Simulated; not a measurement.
# TePd: the effect of functional

Crystal: TePd.

```
Te Pd
1.0
     4.23353    0.00000    0.00000
    -2.11677    3.66635    0.00000
     0.00000    0.00000    5.78314
Te Pd
2 2
Direct
  0.66667 0.33333 0.75000
  0.33333 0.66667 0.25000
  0.00000 0.00000 0.50000
  0.00000 0.00000 0.00000
```

The cell isn't the ideal one: volume scaled by 1.06.

Alike in all runs:

- Program: an electronic-structure code
- Task: single point
- Potentials or basis: built-in PAW
- k mesh: 7 × 7 × 5
- Occupations: fermi-dirac, width 0.05 eV
- Spin: no spin polarisation

```csv
functional,cutoff,pressure (GPa)
LDA,420 eV (not typed: the program's choice for these potentials),-8.8
PBEsol,420 eV (not typed: the program's choice for these potentials),-6.3
r2SCAN,500 eV (not typed: the program's choice for these potentials),?
```

Q: What does the run with functional r2SCAN give?

A: Pressure -3.0 GPa.

Caveats: the PAW data sets come from PBE, with cores solved anew for the run's functional, which leaves a small shift of forces and pressure.

Wall time of the runs with 4 atoms in the input: LDA single point, 5.1 s; PBEsol single point, 5.4 s; r2SCAN single point, 8.5 s. They ran on one thread of Intel Xeon at 2.3 GHz. This isn't a like-for-like benchmark. The hosts were shared, and the program was a development build.
